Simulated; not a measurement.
SiO$_{2}$: moving Si off its site

SiO$_{2}$, I-42d, a = 4.748 Å, c = 7.488 Å (as given, not relaxed at this level: -2.9 GPa, forces to 0.29 eV/Å). This isn't the usual stable structure of the compound. The program: LDA, PAW, 420 eV, Γ-centred 8×8×8 mesh on 6 atoms, Gaussian smearing 0.05 eV; no spin polarisation.

```
Si O
1.0
    -2.37405    2.37405    3.74400
     2.37405   -2.37405    3.74400
     2.37405    2.37405   -3.74400
Si O
2 4
Direct
  0.00000 0.00000 0.00000
  0.75000 0.25000 0.50000
  0.99838 0.62500 0.87338
  0.37500 0.24838 0.37338
  0.75162 0.12500 0.12662
  0.87500 0.00162 0.62662
```

Atom 1 (Si) moves by x along the unit vector (0.000, 1.000, 0.000), with its periodic images; all else is held. y is the free energy of the cell over the start, F the force along the path summed over the moved atoms. Symmetry makes y even in x.

| x (Å) | y (meV) | F (eV/Å) |
| --- | --- | --- |
| -0.200 | ? | ? |
| -0.120 | 308.1 | 5.15 |
| -0.040 | 34.2 | 1.71 |
| 0.000 | 0.0 | 0.00 |
| 0.060 | 76.9 | -2.56 |
| 0.080 | 136.8 | -3.42 |
| 0.100 | 213.8 | -4.28 |
| 0.140 | 419.6 | -6.01 |
| 0.160 | 548.6 | -6.88 |
| 0.180 | 695.0 | -7.76 |

Problem. Fit y = c2 x² + c4 x⁴ to the energies of the other rows, give the force constant, and predict energy and force of the missing row.

Solution. Least squares on the rows shown. y = 21350 x² + 3105.5 x⁴. The force constant is 2 c2 = 42.7 eV/Å², for the cell as given, at -2.9 GPa (for all images moving together, not for a lone atom). The force −dy/dx at the missing row is 8.64 eV/Å (computed 8.63). At x = -0.200 the fit asked for gives 859.0 meV. The run gave 858.8 meV, so the fit is 0.2 meV too high, a small miss on the scale of the series.

Run times: 10 of the runs behind this (LDA single point; inputs of 6 atoms) took 3.3 to 13 s of wall time each (median 12 s), on 2 threads of Intel Xeon 6975P-C (Granite Rapids). Launch command: `dft run input.yaml --threads 2 --pin off --max-ram 5120MiB --backend cpu --events-out ev --progress --plain --runs-dir out`. The hosts were shared, and the program was a development build.
